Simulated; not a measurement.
InAgTe2 (space group R-3m) relaxed with several functionals (plane waves to 420 eV, scalar-relativistic PAW, no spin-orbit coupling, symmetry kept). The database cell has 27.81 Å³/atom; its temperature or method isn't stated, so the comparison with it is no error of the functional. No moments.

```json
{"functional": "PBE", "conventional cell": "a = 4.288 Å, b = 4.288 Å, c = 20.872 Å, α = 90.00°, β = 90.00°, γ = 120.00°", "V (Å³/atom)": "27.70", "against the database cell (%)": "-0.4", "gap on mesh (eV)": "0.00", "largest moment (μB)": "0.00"}
{"functional": "PBEsol", "conventional cell": "a = 4.203 Å, b = 4.203 Å, c = 20.429 Å, α = 90.00°, β = 90.00°, γ = 120.00°", "V (Å³/atom)": "26.05", "against the database cell (%)": "-6.3", "gap on mesh (eV)": "0.00", "largest moment (μB)": "0.00"}
{"functional": "PBE+D3(BJ)", "conventional cell": "a = 4.219 Å, b = 4.219 Å, c = 20.529 Å, α = 90.00°, β = 90.00°, γ = 120.00°", "V (Å³/atom)": "26.37", "against the database cell (%)": "-5.2", "gap on mesh (eV)": "0.00", "largest moment (μB)": "0.00"}
```

Cost: 3 runs of about 5.4 core-minutes in all, on Intel Xeon 6975P-C (Granite Rapids) (shared hosts).